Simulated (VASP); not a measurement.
# BaSn2 (P-3m1) in VASP: a series of runs

The runs below take BaSn2 through relaxation of cell and atoms, with AM05.

All numbers are computed with VASP 6.6.1; they aren't measurements. Logs are shortened: lines on timing, memory, paths and dates and some standing lists are left out, and cuts for length are marked.

## 1. Starting point

It takes space group P-3m1 (No. 164, trigonal). The conventional cell has a = 4.652 Å, b = 4.652 Å, c = 5.546 Å, α = 90.00°, β = 90.00°, γ = 120.00°. Ba (site symmetry -3m) is surrounded by 6 Sn at 3.47 Å. Sn (site symmetry 3m) has 3 Sn at 2.92 Å as nearest neighbours.

## 2. Relaxation of cell and atoms, AM05

INCAR reads:

```
SYSTEM = BaSn2
ALGO = Normal
EDIFF = 1E-6
EDIFFG = -0.01
ENCUT = 600
GGA = AM
IBRION = 2
ISIF = 3
ISMEAR = 1
LASPH = .True.
LCHARG = .False.
LREAL = .False.
LWAVE = .False.
NELM = 80
NSW = 90
PREC = Accurate
SIGMA = 0.1
```

KPOINTS reads:

```
k-points
0
Gamma
  9 9 7
  0 0 0
```

POSCAR reads:

```
BaSn2
1.0
    4.6520000000      0.0000000000      0.0000000000
   -2.3260000000      4.0287501784      0.0000000000
    0.0000000000      0.0000000000      5.5460000000
Ba Sn
1 2
Direct
    0.0000000000      0.0000000000      0.5000000000
    0.6666666667      0.3333333333      0.8969400000
    0.3333333333      0.6666666667      0.1030600000
```

Potentials or basis: VASP PAW PBE potentials, release 64 (Ba_sv, Sn_d).

The run is started by

```console
$ cat potpaw_PBE.64/Ba_sv/POTCAR potpaw_PBE.64/Sn_d/POTCAR > POTCAR
$ mpirun -np 1 vasp_std > vasp.out
```

OUTCAR:

```text
SYSTEM = BaSn2
   EDIFF = 1E-6
   EDIFFG = -0.01
   ENCUT = 600
   GGA = AM
   IBRION = 2
   ISIF = 3
   ISMEAR = 1
   LASPH = .True.
   LREAL = .False.
   NELM = 80
   NSW = 90
   PREC = Accurate

 ion  position               nearest neighbor table
   1  0.000  0.000  0.500-   2 3.47   3 3.47   3 3.47   2 3.47   2 3.47   3 3.47
   2  0.667  0.333  0.897-   3 2.92   3 2.92   3 2.92   1 3.47   1 3.47   1 3.47
   3  0.333  0.667  0.103-   2 2.92   2 2.92   2 2.92   1 3.47   1 3.47   1 3.47

  LATTYP: Found a hexagonal cell.
 ALAT       =     4.6520000000
 C/A-ratio  =     1.1921754084

  Lattice vectors:

 A1 = (   4.6520000000,   0.0000000000,   0.0000000000)
 A2 = (  -2.3260000000,   4.0287501784,   0.0000000000)
 A3 = (   0.0000000000,   0.0000000000,   5.5460000000)

Analysis of symmetry for initial positions (statically):
=====================================================================
 Subroutine PRICEL returns:
 Original cell was already a primitive cell.

 Routine SETGRP: Setting up the symmetry group for a
 hexagonal supercell.

 Subroutine GETGRP returns: Found 12 space group operations
 (whereof 12 operations were pure point group operations)
 out of a pool of 24 trial point group operations.

The static configuration has the point symmetry D_3d.

Analysis of symmetry for dynamics (positions and initial velocities):
=====================================================================
 Subroutine PRICEL returns:
 Original cell was already a primitive cell.

 Routine SETGRP: Setting up the symmetry group for a
 hexagonal supercell.

 Subroutine GETGRP returns: Found 12 space group operations
 (whereof 12 operations were pure point group operations)
 out of a pool of 24 trial point group operations.

The dynamic configuration has the point symmetry D_3d.

 Subroutine INISYM returns: Found 12 space group operations
 (whereof 12 operations are pure point group operations),
 and found     1 'primitive' translations

----------------------------------------------------------------------------------------

                                     Primitive cell

  volume of cell :     103.9417

  direct lattice vectors                    reciprocal lattice vectors
     4.652000000  0.000000000  0.000000000     0.214961307  0.124107968  0.000000000
    -2.326000000  4.028750178  0.000000000     0.000000000  0.248215937  0.000000000
     0.000000000  0.000000000  5.546000000     0.000000000  0.000000000  0.180310133

  length of vectors
     4.652000000  4.652000000  5.546000000     0.248215937  0.248215937  0.180310133

  position of ions in fractional coordinates (direct lattice)
     0.000000000  0.000000000  0.500000000
     0.666666667  0.333333333  0.896940000
     0.333333333  0.666666667  0.103060000

  ion indices of the primitive-cell ions
   primitive index   ion index
                 1           1
                 2           2
                 3           3

----------------------------------------------------------------------------------------

 KPOINTS: k-points

Automatic generation of k-mesh.
 Grid dimensions read from file:
 generate k-points for:    9    9    7

 Generating k-lattice:

  Cartesian coordinates                     Fractional coordinates (reciprocal lattice)
     0.023884590  0.013789774  0.000000000     0.111111111  0.000000000  0.000000000
     0.000000000  0.027579549  0.000000000     0.000000000  0.111111111  0.000000000
     0.000000000  0.000000000  0.025758590     0.000000000  0.000000000  0.142857143

  Length of vectors
     0.027579549  0.027579549  0.025758590

  Shift w.r.t. Gamma in fractional coordinates (k-lattice)
     0.000000000  0.000000000  0.000000000

 Subroutine IBZKPT returns following result:
 ===========================================

 Found     69 irreducible k-points:

 Following reciprocal coordinates:
            Coordinates               Weight
  0.000000  0.000000  0.000000      1.000000
  0.111111  0.000000  0.000000      6.000000
  0.222222 -0.000000  0.000000      6.000000
  0.333333 -0.000000  0.000000      6.000000
  0.444444 -0.000000  0.000000      6.000000
  0.111111  0.111111  0.000000      6.000000
[... 16 lines left out ...]
  0.222222  0.111111  0.142857     12.000000
 -0.111111  0.333333  0.142857     12.000000
 [... further k-points ...]
   k-points           NKPTS =     69   k-points in BZ     NKDIM =     69   number of bands    NBANDS=     23
   number of dos      NEDOS =    301   number of ions     NIONS =      3
   total plane-waves  NPLWV =  76800
   dimension x,y,z NGX =    40 NGY =   40 NGZ =   48
   dimension x,y,z NGXF=    80 NGYF=   80 NGZF=   96
   ions per type =               1   2
   NGX,Y,Z   is equivalent  to a cutoff of  14.29, 14.29, 14.39 a.u.
   NGXF,Y,Z  is equivalent  to a cutoff of  28.59, 28.59, 28.78 a.u.
 SYSTEM =  BaSn2
   PREC   = accura    normal or accurate (medium, high low for compatibility)
   ISTART =      0    job   : 0-new  1-cont  2-samecut
   ICHARG =      2    charge: 1-file 2-atom 10-const
   ISPIN  =      1    spin polarized calculation?
   LNONCOLLINEAR =      F non collinear calculations
   LSORBIT =      F    spin-orbit coupling
   LASPH  =      T    aspherical Exc in radial PAW
   ENCUT  =  600.0 eV  44.10 Ry    6.64 a.u.   9.29  9.29 11.08*2*pi/ulx,y,z
   NELM   =     80;   NELMIN=  2; NELMDL= -5     # of ELM steps
   EDIFF  = 0.1E-05   stopping-criterion for ELM
   LREAL  =      F    real-space projection
   EDIFFG = -.1E-01   stopping-criterion for IOM
   NSW    =     90    number of steps for IOM
   IBRION =      2    ionic relax: 0-MD 1-quasi-New 2-CG
   NFREE  =      1    steps in history (QN), initial steepest desc. (CG)
   ISIF   =      3    stress and relaxation
   ISYM   =      2    0-nonsym 1-usesym 2-fastsym
   POTIM  = 0.5000    time-step for ionic-motion
   TEBEG  =    0.0;   TEEND  =   0.0 temperature during run
   PSTRESS=    0.0 pullay stress
   NELECT =      38.0000    total number of electrons
   NUPDOWN=      -1.0000    fix difference up-down
   EMIN   =  10.00;   EMAX   =-10.00  energy-range for DOS
   EFERMI =   0.00;   METHOD = LEGACY
   ISMEAR =     1;   SIGMA  =   0.10  broadening in eV -4-tet -1-fermi 0-gaus
   EFERMI_NEDOS =   21; number of points for ismear=-14 and -15
   IALGO  =     38    algorithm
   IMIX   =      4    mixing-type and parameters
     AMIX     =   0.40;   BMIX     =  1.00
     AMIX_MAG =   1.60;   BMIX_MAG =  1.00
  volume/ion in A,a.u.               =      34.65       233.81
  Fermi-wavevector in a.u.,A,eV,Ry     =   1.170593  2.212101 18.643912  1.370289
  Thomas-Fermi vector in A             =   2.307050
   LORBIT       =      0    0 simple, 1 ext, 2 COOP (PROOUT), +10 PAW based schemes
   GGA     = AM    functional components
   LHFCALC =     F    Hartree Fock is set to
   AEXX    =    0.0000 exact exchange contribution
   IVDW    =     0    specifies the selected vdW correction
   LEPSILON=     F    determine dielectric tensor
   LRPA    =     F    only Hartree local field effects (RPA)
 conjugate gradient relaxation of ions
 non-spin polarized calculation
 Methfessel and Paxton  Order N= 1 SIGMA  =   0.10
  energy-cutoff  :      600.00
  volume of cell :      103.94
 maximum number of plane-waves:      3490
 NGX is ok and might be reduce to    40
   NGX = 19   NGY = 19   NGZ = 23

--------------------------------------- Ionic step        1  -------------------------------------------

 number of electron      38.0000001 magnetization

 Free energy of the ion-electron system (eV)
  ---------------------------------------------------
  ext. energy  EPLUGINS =         0.00000000
  ---------------------------------------------------
  free energy    TOTEN  =       -11.63365222 eV

  energy without entropy =      -11.63275065  energy(sigma->0) =      -11.63335170

------------------------ aborting loop because EDIFF is reached ----------------------------------------

  FORCE on cell =-STRESS in cart. coord.  units (eV):
  Direction    XX          YY          ZZ          XY          YZ          ZX
  --------------------------------------------------------------------------------------
  -------------------------------------------------------------------------------------
  Total        0.4426334      0.4426334     -0.0111346      0.0000000      0.0000000      0.0000000
  in kB        6.8228342      6.8228342     -0.1716303      0.0000000      0.0000000      0.0000000
  external PRESSURE =       4.4913460 kB  Pullay stress =       0.0000000 kB

 VOLUME and BASIS-vectors are now :
 -----------------------------------------------------------------------------
  energy-cutoff  :      600.00
  volume of cell :      103.94
      direct lattice vectors                 reciprocal lattice vectors
     4.652000000  0.000000000  0.000000000     0.214961307  0.124107968  0.000000000
    -2.326000000  4.028750178  0.000000000     0.000000000  0.248215937  0.000000000
     0.000000000  0.000000000  5.546000000     0.000000000  0.000000000  0.180310133
[... 149 lines left out ...]
 POSITION                                       TOTAL-FORCE (eV/Angst)
 -----------------------------------------------------------------------------------
      0.00000     -0.00000      2.74796        -0.000000      0.000000      0.000000
      2.34785      1.35553      4.93075        -0.000000     -0.000000     -0.005090
     -0.00000      2.71107      0.56517         0.000000      0.000000      0.005090
 -----------------------------------------------------------------------------------
    total drift:                               -0.000000      0.000000     -0.000000

  FREE ENERGIE OF THE ION-ELECTRON SYSTEM (eV)
  ---------------------------------------------------
  free  energy   TOTEN  =       -11.6381382003 eV

  energy  without entropy=      -11.6375097777  energy(sigma->0) =      -11.63792873

--------------------------------------- Ionic step        6  -------------------------------------------

 number of electron      38.0000001 magnetization

 Free energy of the ion-electron system (eV)
  ---------------------------------------------------
  ext. energy  EPLUGINS =         0.00000000
  ---------------------------------------------------
  free energy    TOTEN  =       -11.63820163 eV

  energy without entropy =      -11.63759898  energy(sigma->0) =      -11.63800075

 E-fermi :   5.2108     XC(G=0):  -9.2552

 val. band max:        5.1337158449   @ k =   0.0000   0.1111   0.4286
 cond. band min:       5.2184435575   @ k =   0.0000   0.4444   0.1429
 fundamental gap:      0.0847277126
 Fermi energy:         5.2107819719

 k-point     1 :       0.0000    0.0000    0.0000
  band No.  band energies     occupation
      1     -23.1654      2.00000
      2     -16.3650      2.00000
      3     -16.3650      2.00000
      4     -16.2626      2.00000
      5     -16.2626      2.00000
      6     -16.1669      2.00000
[... 15 lines left out ...]
     22       7.3024      0.00000
     23       7.8497      0.00000
[... 575 lines left out ...]
      1     -23.1552      2.00000
      2     -16.3769      2.00000
      3     -16.3406      2.00000
      4     -16.2408      2.00000
      5     -16.2261      2.00000
      6     -16.1919      2.00000
[... 15 lines left out ...]
     22       6.8748     -0.00000
     23       7.3771      0.00000

 [... further k-points ...]
[... 5 lines left out ...]
  --------------------------------------------------------------------------------------
  -------------------------------------------------------------------------------------
  Total        0.0138077      0.0138077      0.0017236     -0.0000000      0.0000000     -0.0000000
  in kB        0.2110240      0.2110240      0.0263425     -0.0000000      0.0000000     -0.0000000
  external PRESSURE =       0.1494635 kB  Pullay stress =       0.0000000 kB

 VOLUME and BASIS-vectors are now :
 -----------------------------------------------------------------------------
  energy-cutoff  :      600.00
  volume of cell :      104.83
      direct lattice vectors                 reciprocal lattice vectors
     4.698111069  0.000000000 -0.000000000     0.212851502  0.122889872 -0.000000000
    -2.349055535  4.068683536  0.000000000    -0.000000000  0.245779745  0.000000000
     0.000000000 -0.000000000  5.484326236     0.000000000  0.000000000  0.182337804

 POSITION                                       TOTAL-FORCE (eV/Angst)
 -----------------------------------------------------------------------------------
      4.69811      0.00000      2.74216         0.000000      0.000000      0.000000
      2.34906      1.35623      4.92062        -0.000000     -0.000000     -0.009371
     -0.00000      2.71246      0.56371         0.000000      0.000000      0.009371
 -----------------------------------------------------------------------------------
    total drift:                               -0.000000      0.000000     -0.000000

  FREE ENERGIE OF THE ION-ELECTRON SYSTEM (eV)
  ---------------------------------------------------
  free  energy   TOTEN  =       -11.6382016308 eV

  energy  without entropy=      -11.6375989759  energy(sigma->0) =      -11.63800075

 reached required accuracy - stopping structural energy minimisation
```

Run time: 6.3 min. Hardware: 1 thread of Intel Xeon Platinum 8488C (Sapphire Rapids), shared host; peak memory 0.42 GiB.

Results:

| Property | Result |
| --- | --- |
| Free energy | -11.6382 eV |
| Relaxed volume | 34.94 Å³/atom |
| Relaxed cell | a = 4.698 Å, b = 4.698 Å, c = 5.484 Å, α = 90.00°, β = 90.00°, γ = 120.00° |
| Space group after relaxing (to 0.05 Å) | P-3m1 (No. 164) |
| Energy gained by relaxing | 1.5 meV/atom |
| Ionic steps | 6 |
| Pressure after relaxing | 0.0 GPa |
| Largest force after relaxing | 0.009 eV/Å |
| Band gap on the k mesh | none (metal or under the smearing width) |

Forces in eV/Å, atoms in the order of the input:
```
Ba   0.000  0.000  0.000
Sn   0.000  0.000 -0.009
Sn   0.000  0.000  0.009
```

Step by step:
```csv
step,energy change (eV),largest force (eV/Å),pressure (GPa),volume (Å³)
1,0.0000,0.0016,0.45,103.94
2,-0.0032,0.0097,-0.11,105.41
3,-0.0032,0.0098,-0.11,105.43
4,-0.0040,0.0037,-0.07,105.23
5,-0.0045,0.0051,0.00,104.95
6,-0.0045,0.0094,0.01,104.83
```

Final structure:
```
Ba Sn
1.0
     4.69811    0.00000    0.00000
    -2.34906    4.06868    0.00000
     0.00000    0.00000    5.48433
Ba Sn
1 2
Direct
  0.00000 0.00000 0.50000
  0.66667 0.33333 0.89721
  0.33333 0.66667 0.10278
```

Caveat: the PAW data sets were made with another functional, which shifts forces and pressure a little.

## 3. Relaxation of cell and atoms, AM05

This run uses another cell than the first one, of 34.94 Å³/atom, 1.009 times its volume.

INCAR: that of step 2 with these lines changed.

```diff
@@ -2,4 +2,4 @@
 ALGO = Normal
-EDIFF = 1E-6
-EDIFFG = -0.01
+EDIFF = 1E-7
+EDIFFG = -0.005
 ENCUT = 600
```

KPOINTS is that of step 2.

POSCAR reads:

```
BaSn2                                   
1.0
    4.6981110693      0.0000000000     -0.0000000000
   -2.3490555346      4.0686835358      0.0000000000
    0.0000000000     -0.0000000000      5.4843262359
  Ba              Sn            
     1     2
Direct
     1.0000000000000000    0.0000000000000000    0.5000000000000000
     0.6666666667000030    0.3333333332999970    0.8972151120581532
     0.3333333332999970    0.6666666667000030    0.1027848879418467
```

Potentials or basis: VASP PAW PBE potentials, release 64 (Ba_sv, Sn_d).

The run is started by

```console
$ cat potpaw_PBE.64/Ba_sv/POTCAR potpaw_PBE.64/Sn_d/POTCAR > POTCAR
$ mpirun -np 1 vasp_std > vasp.out
```

Run time: 4.1 min. Hardware: 1 thread of Intel Xeon Platinum 8488C (Sapphire Rapids), shared host; peak memory 0.41 GiB.

The run converged. Its results:

- Free energy: -11.6383 eV
- Relaxed volume: 34.95 Å³/atom
- Relaxed cell: a = 4.700 Å, b = 4.700 Å, c = 5.481 Å, α = 90.00°, β = 90.00°, γ = 120.00°
- Space group after relaxing (to 0.05 Å): P-3m1 (No. 164)
- Energy gained by relaxing: 0.0 meV/atom
- Ionic steps: 3
- Pressure after relaxing: 0.0 GPa
- Band gap on the k mesh: none (metal or under the smearing width)

Final structure:
```cif
data_structure
_symmetry_space_group_name_H-M 'P 1'
_symmetry_Int_Tables_number 1
_cell_length_a 4.7000
_cell_length_b 4.7000
_cell_length_c 5.4814
_cell_angle_alpha 90.000
_cell_angle_beta 90.000
_cell_angle_gamma 120.000
_cell_volume 104.86
loop_
_atom_site_label
_atom_site_type_symbol
_atom_site_fract_x
_atom_site_fract_y
_atom_site_fract_z
_atom_site_occupancy
Ba1 Ba 0.00000 0.00000 0.50000 1
Sn1 Sn 0.66667 0.33333 0.89698 1
Sn2 Sn 0.33333 0.66667 0.10302 1
```

Levels at points of the mesh, in eV from the Fermi level:
```csv
k point,band 16,band 17,band 18,band 19,band 20,band 21,band 22,band 23
"(0.00, 0.00, 0.00)",-3.92,-1.36,-1.36,-1.35,0.23,2.09,2.09,2.64
```

Caveat: the PAW data sets were made with another functional, which shifts forces and pressure a little.
